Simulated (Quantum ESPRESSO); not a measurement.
# LiMnAs under changes of volume

One of the cells (18.715 Å³/atom); the others are scaled copies at fixed shape and fractional positions:

```xyz
6
Lattice="4.2630 0.0000 0.0000 0.0000 4.2630 0.0000 0.0000 0.0000 6.1790" Properties=species:S:1:pos:R:3 pbc="T T T"
As    2.1315    0.0000    1.4953
As    0.0000    2.1315    4.6837
Mn    2.1315    2.1315    0.0000
Mn    0.0000    0.0000    0.0000
Li    2.1315    2.1315    3.0895
Li    0.0000    0.0000    3.0895
```

| Property | Result |
| --- | --- |
| Program | Quantum ESPRESSO 7.5 |
| Functional | PBEsol |
| Potentials or basis | GBRV 1.5 PBEsol |
| Cutoff | 612 eV |
| Density cutoff | 4898 eV |
| k mesh | 6 × 6 × 5 |
| Occupations | fermi-dirac, width 0.05 eV |
| Spin | collinear spin, ferromagnetic start |
| Starting moments | [0.0, 0.0, 4.0, 4.0, 0.0, 0.0] μB |

```csv
volume (Å³/atom),energy over the lowest point (meV/atom),pressure (GPa),moment (μB per cell)
17.592,0.00,-3.1,7.61
17.967,7.74,-3.7,7.84
18.341,16.68,-4.0,8.09
18.715,?,?,?
19.090,36.46,-4.8,8.50
19.464,48.20,-5.3,8.64
19.838,61.05,-5.7,8.80
```

Question: What does the run at 18.715 Å³/atom give?

Answer: Energy over the lowest point 26.13 meV/atom; pressure -4.3 GPa; moment 8.33 μB per cell.

Worked out: A Birch-Murnaghan fit of order 3 (a polynomial in V^(-2/3)) to the other rows has no minimum within the range. It gives 26.00 meV/atom at 18.715 Å³/atom, against the run's 26.13, and -dE/dV = -4.3 GPa, against -4.3. A parabola through the other rows of the moment, of slope 0.532 μB per Å³/atom there, gives 8.30 μB, against the run's 8.33.

Energies are extrapolated to zero smearing.

Caveats: only a ferromagnetic start was run, and an antiferromagnetic order may lie lower in energy.

Time and hardware: 7 timed runs behind this (PBEsol single point; inputs of 6 atoms) took 1.7 to 2.5 min of wall time each (median 1.8 min), on 2 MPI ranks of Intel Xeon Platinum 8488C (Sapphire Rapids). Launch command: `OMP_NUM_THREADS=1 mpirun -n 2 pw.x -nk 2 -in pw.in > pw.out`. The hosts were shared with other jobs, which can slow a run.
